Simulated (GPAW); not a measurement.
# InP (F-43m) in GPAW: notebook, part 2 of 2

GPAW 26.7.0.

### 3 Relaxation of cell and atoms, PBEsol+D4

run.py

```python
from ase import Atoms
from ase.calculators.mixing import SumCalculator
from ase.filters import FrechetCellFilter
from ase.io import write
from ase.optimize import BFGS
from dftd4.ase import DFTD4
from gpaw import GPAW, PW, setup_paths

setup_paths.insert(0, '.')

atoms = Atoms(['In', 'P'],
              cell=[[0.0, 2.9305, 2.9305],
                    [2.9305, 0.0, 2.9305],
                    [2.9305, 2.9305, 0.0]],
              scaled_positions=[[0.0, 0.0, 0.0],
                                [0.75, 0.75, 0.75]],
              pbc=True)

calc = GPAW(mode=PW(600),
            xc='PBEsol',
            kpts={'size': (8, 8, 8), 'gamma': True},
            occupations={'name': 'fermi-dirac', 'width': 0.05},
            nbands=18,
            convergence={'density': 1e-05, 'forces': 0.0001},
            maxiter=150,
            txt='gpaw.txt')
atoms.calc = SumCalculator([calc, DFTD4(method='pbesol')])
opt = BFGS(FrechetCellFilter(atoms), trajectory='relax.traj', logfile='-')
done = opt.run(fmax=0.02, steps=60)
calc.write('gs.gpw')
write('result.traj', atoms)
print('Converged:', done)
print('Cell:', atoms.cell.cellpar().round(4))
print('Volume:', round(atoms.get_volume(), 4))
print(atoms.get_scaled_positions().round(5))
```

Potentials or basis: PAW data sets generated in the run's folder for this functional, pw.

Run with:

```sh
> gpaw-setup -f PBEsol In P
> OMP_NUM_THREADS=1 python run.py
```

gpaw.txt:

```text
__  _  _
 | _ |_)|_||  |
 |__||  | ||/\| - 26.7.0

Input parameters:
  mode=PW(ecut=600.0),
  convergence={'density': 1e-05, 'forces': 0.0001},
  kpts=MonkhorstPack(size=(8, 8, 8), gamma=True),
  maxiter=150,
  nbands=18,
  occupations=Occupations(name='fermi-dirac', width=0.05),
  xc=XC(name='PBEsol')

Diagonalizing LCAO Hamiltonian
Converting LCAO to pw mode

                     P

       In

Atoms  # Å, Bohr magnetons
|   | symbol |        x |        y |        z |    initial magnetic moments |
|---|--------|----------|----------|----------|-----------------------------|
| 0 |     In | 0.000000 | 0.000000 | 0.000000 | ( 0.0000,  0.0000,  0.0000) |
| 1 |      P | 4.395750 | 4.395750 | 4.395750 | ( 0.0000,  0.0000,  0.0000) |

Unit cell  # Å
[... 473 lines left out ...]
|  0.00000 |  0.00000 |  0.00000 |  # In   0
| -0.00000 | -0.00000 | -0.00000 |  # P    1

Interpolating wave functions to new cell

                     P

       In

Atoms  # Å, Bohr magnetons
|   | symbol |        x |        y |        z |    initial magnetic moments |
|---|--------|----------|----------|----------|-----------------------------|
| 0 |     In | 0.000000 | 0.000000 | 0.000000 | ( 0.0000,  0.0000,  0.0000) |
| 1 |      P | 4.377848 | 4.377848 | 4.377848 | ( 0.0000,  0.0000,  0.0000) |

Unit cell  # Å
| periodic |        x |        y |        z |  lengths |    angles |
|----------|----------|----------|----------|----------|-----------|
|      yes | 0.000001 | 2.918565 | 2.918565 | 4.127475 | 59.999983 |
|      yes | 2.918565 | 0.000001 | 2.918565 | 4.127475 | 59.999983 |
|      yes | 2.918565 | 2.918565 | 0.000001 | 4.127475 | 59.999983 |

Number of symmetries: 6
Symmetry operations  # r_c * U_cc + t_c -> r_c
|   | kind |            matrix            |
|---|------|------------------------------|
| 0 |  E   |  1, 0, 0,  0, 1, 0,  0, 0, 1 |
| 1 |  σ   |  1, 0, 0,  0, 0, 1,  0, 1, 0 |
| 2 |  σ   |  0, 1, 0,  1, 0, 0,  0, 0, 1 |
| 3 |  C3  |  0, 1, 0,  0, 0, 1,  1, 0, 0 |
| 4 |  C3  |  0, 0, 1,  1, 0, 0,  0, 1, 0 |
| 5 |  σ   |  0, 0, 1,  0, 1, 0,  1, 0, 0 |
[... 192 lines left out ...]
Stress tensor  # eV/Ang^3
|         x |         y |         z |
|-----------|-----------|-----------|
| -0.007705 | -0.000000 | -0.000000 |
| -0.000000 | -0.007705 | -0.000000 |
| -0.000000 | -0.000000 | -0.007705 |

Forces  # eV/Ang
|        x |        y |        z |
|----------|----------|----------|
| -0.00000 | -0.00000 | -0.00000 |  # In   0
|  0.00000 |  0.00000 |  0.00000 |  # P    1

# Writing to gs.gpw (mode='')
```

Results:

```yaml
Free_energy: -9.7791 eV
Relaxed_volume: 24.86 Å³/atom
Relaxed_cell: a = 4.127 Å, b = 4.127 Å, c = 4.127 Å, α = 60.00°, β = 60.00°, γ = 60.00°
Space_group_after_relaxing_to_0.05_Å: F-43m (No. 216)
Energy_gained_by_relaxing: 0.7 meV/atom
Ionic_steps: 3
Pressure_after_relaxing: 0.0 GPa
Band_gap_on_the_k_mesh: 0.68 eV, direct
Dispersion_energy_per_atom: -0.200 eV
```

The path:
| step | energy change (eV) | largest force (eV/Å) | pressure (GPa) | volume (Å³) |
| --- | --- | --- | --- | --- |
| 1 | 0.0000 | 0.0000 | -0.84 | 50.33 |
| 2 | -0.0006 | 0.0000 | -0.65 | 50.19 |
| 3 | -0.0014 | 0.0000 | 0.01 | 49.72 |

Final structure:
```yaml
crystal:
  lattice:
    - [0.00000, 2.91857, 2.91857]
    - [2.91857, 0.00000, 2.91857]
    - [2.91857, 2.91857, 0.00000]
  atoms:
    - { symbol: In, position: [0.00000, 0.00000, 0.00000] }
    - { symbol: P, position: [0.75000, 0.75000, 0.75000] }
```

Caveat: the real-space grid changes only in steps as the cell moves; spin-orbit coupling is left out, which moves the levels of the heavy elements.

### 4 Single point, PBE

run.py

```python
from ase import Atoms
from ase.dft.bandgap import bandgap
from ase.io import write
from ase.units import GPa
from gpaw import GPAW, PW

atoms = Atoms(['In', 'P'],
              cell=[[0.0, 2.9305, 2.9305],
                    [2.9305, 0.0, 2.9305],
                    [2.9305, 2.9305, 0.0]],
              scaled_positions=[[0.0, 0.0, 0.0],
                                [0.75, 0.75, 0.75]],
              pbc=True)

calc = GPAW(mode=PW(450),
            xc='PBE',
            kpts={'size': (6, 6, 6), 'gamma': True},
            occupations={'name': 'fermi-dirac', 'width': 0.05},
            nbands=18,
            maxiter=120,
            txt='gpaw.txt')
atoms.calc = calc
energy = atoms.get_potential_energy()
forces = atoms.get_forces()
stress = atoms.get_stress()
calc.write('gs.gpw')
write('result.traj', atoms)
print(f'Energy: {energy:.6f} eV')
print('Forces (eV/A):')
print(forces.round(4))
print('Stress (GPa):', (stress / GPa).round(3))
print('Fermi level:', round(calc.get_fermi_level(), 4), 'eV')
print(f'Gap: {bandgap(calc)[0]:.4f} eV, direct: {bandgap(calc, direct=True)[0]:.4f} eV')
```

Potentials or basis: GPAW PAW data sets (gpaw-data 1.2.1), pw.

Run with:

```sh
> OMP_NUM_THREADS=1 python run.py
```

Hardware: 1 thread of Intel Xeon 6975P-C (Granite Rapids), shared host.

It converged, with:

* Free energy: -8.5472 eV
* Pressure: 2.0 GPa
* Band gap on the k mesh: 0.71 eV, direct

Levels at points of the mesh, in eV from the valence-band top:
```tsv
k point	band 6	band 7	band 8	band 9	band 10	band 11	band 12	band 13
(0.00, 0.00, 0.00)	-11.52	0.00	0.00	0.00	0.71	4.06	4.06	4.06
(0.50, 0.50, 0.00)	-9.14	-5.75	-2.34	-2.34	1.76	2.27	9.21	9.56
(0.50, 0.50, 0.50)	-9.79	-5.74	-0.98	-0.98	1.50	4.79	4.79	7.10
```

Caveat: the cutoff is short for stress and forces, so pressures can be off by a GPa or more; spin-orbit coupling is left out, which moves the levels of the heavy elements.

### 5 Relaxation of cell and atoms, PBEsol

run.py

```python
from ase import Atoms
from ase.filters import FrechetCellFilter
from ase.io import write
from ase.optimize import BFGS
from gpaw import GPAW, PW, setup_paths

setup_paths.insert(0, '.')

atoms = Atoms(['In', 'P'],
              cell=[[0.0, 2.9305, 2.9305],
                    [2.9305, 0.0, 2.9305],
                    [2.9305, 2.9305, 0.0]],
              scaled_positions=[[0.0, 0.0, 0.0],
                                [0.75, 0.75, 0.75]],
              pbc=True)

calc = GPAW(mode=PW(600),
            xc='PBEsol',
            kpts={'size': (8, 8, 8), 'gamma': True},
            occupations={'name': 'fermi-dirac', 'width': 0.05},
            nbands=18,
            convergence={'density': 1e-05, 'forces': 0.0001},
            maxiter=150,
            txt='gpaw.txt')
atoms.calc = calc
opt = BFGS(FrechetCellFilter(atoms), trajectory='relax.traj', logfile='-')
done = opt.run(fmax=0.02, steps=60)
calc.write('gs.gpw')
write('result.traj', atoms)
print('Converged:', done)
print('Cell:', atoms.cell.cellpar().round(4))
print('Volume:', round(atoms.get_volume(), 4))
print(atoms.get_scaled_positions().round(5))
```

Potentials or basis: PAW data sets generated in the run's folder for this functional, pw.

Run with:

```sh
> gpaw-setup -f PBEsol In P
> OMP_NUM_THREADS=1 python run.py
```

It converged, with:

```yaml
Free_energy: -9.3819 eV
Relaxed_volume: 25.30 Å³/atom
Relaxed_cell: a = 4.152 Å, b = 4.152 Å, c = 4.152 Å, α = 60.00°, β = 60.00°, γ = 60.00°
Space_group_after_relaxing_to_0.05_Å: F-43m (No. 216)
Energy_gained_by_relaxing: 0.2 meV/atom
Ionic_steps: 3
Pressure_after_relaxing: 0.0 GPa
Band_gap_on_the_k_mesh: 0.58 eV, direct
```

The path:
| step | energy change (eV) | largest force (eV/Å) | pressure (GPa) | volume (Å³) |
| --- | --- | --- | --- | --- |
| 1 | 0.0000 | 0.0000 | 0.36 | 50.33 |
| 2 | -0.0002 | 0.0000 | 0.28 | 50.39 |
| 3 | -0.0004 | 0.0000 | 0.00 | 50.60 |

Final structure:
```cif
data_structure
_symmetry_space_group_name_H-M 'P 1'
_symmetry_Int_Tables_number 1
_cell_length_a 4.1516
_cell_length_b 4.1516
_cell_length_c 4.1516
_cell_angle_alpha 60.000
_cell_angle_beta 60.000
_cell_angle_gamma 60.000
_cell_volume 50.60
loop_
_atom_site_label
_atom_site_type_symbol
_atom_site_fract_x
_atom_site_fract_y
_atom_site_fract_z
_atom_site_occupancy
In1 In 0.00000 0.00000 0.00000 1
P1 P 0.75000 0.75000 0.75000 1
```

Levels at points of the mesh, in eV from the valence-band top:
```
           k point  band 6  band 7  band 8  band 9  band 10  band 11  band 12  band 13
(0.00, 0.00, 0.00)  -11.51    0.00    0.00    0.00     0.58     3.99     3.99     3.99
(0.50, 0.50, 0.00)   -9.12   -5.79   -2.35   -2.35     1.64     2.17     9.06     9.46
(0.50, 0.50, 0.50)   -9.78   -5.77   -0.99   -0.99     1.39     4.72     4.72     6.94
```

Caveat: the real-space grid changes only in steps as the cell moves; spin-orbit coupling is left out, which moves the levels of the heavy elements.

### 6 The runs side by side

| task | level | potentials or basis | cell | k mesh | cutoff (eV) | maxiter | optimizer | fmax | max steps | convergence | gap on the mesh (eV) | pressure (GPa) | relaxed volume (Å³/atom) |
| --- | --- | --- | --- | --- | --- | --- | --- | --- | --- | --- | --- | --- | --- |
| relaxation of cell and atoms | PBEsol+D3(BJ)+ATM | PAW data sets generated in the run's folder for this functional, pw | relaxed | 8 × 8 × 8 | 600 | 150 | BFGS | 0.02 eV/Å | 60 | density=1e-05 forces=0.0001 | 0.72 | 0.0 | 24.67 |
| relaxation of cell and atoms | PBEsol+D4 | PAW data sets generated in the run's folder for this functional, pw | relaxed | 8 × 8 × 8 | 600 | 150 | BFGS | 0.02 eV/Å | 60 | density=1e-05 forces=0.0001 | 0.68 | 0.0 | 24.86 |
| single point | PBE | GPAW PAW data sets (gpaw-data 1.2.1), pw | as given | 6 × 6 × 6 | 450 | 120 | - | - | - | default | 0.71 | 2.0 | - |
| relaxation of cell and atoms | PBEsol | PAW data sets generated in the run's folder for this functional, pw | relaxed | 8 × 8 × 8 | 600 | 150 | BFGS | 0.02 eV/Å | 60 | density=1e-05 forces=0.0001 | 0.58 | 0.0 | 25.30 |

Alike in all rows: no spin polarisation; smearing fermi-dirac 0.05 eV.

Caveats: spin-orbit coupling is left out, which moves the levels of the heavy elements; the real-space grid changes only in steps as the cell moves (some runs); the cutoff is short for stress and forces, so pressures can be off by a GPa or more (some runs).

Total energies depend on the potentials used, so only differences within one code and one set of settings carry meaning.

### 7 How close it comes

Step 4. Against the measured gap of InP, 1.4236 eV (direct; 1.6 K; a printed reference work, data compilation), the calculated 0.71 eV is off by -0.72 eV. Spin-orbit coupling on In is left out. The value is that of PBE, without temperature or zero-point motion. Semilocal functionals fall short of measured gaps as a rule.
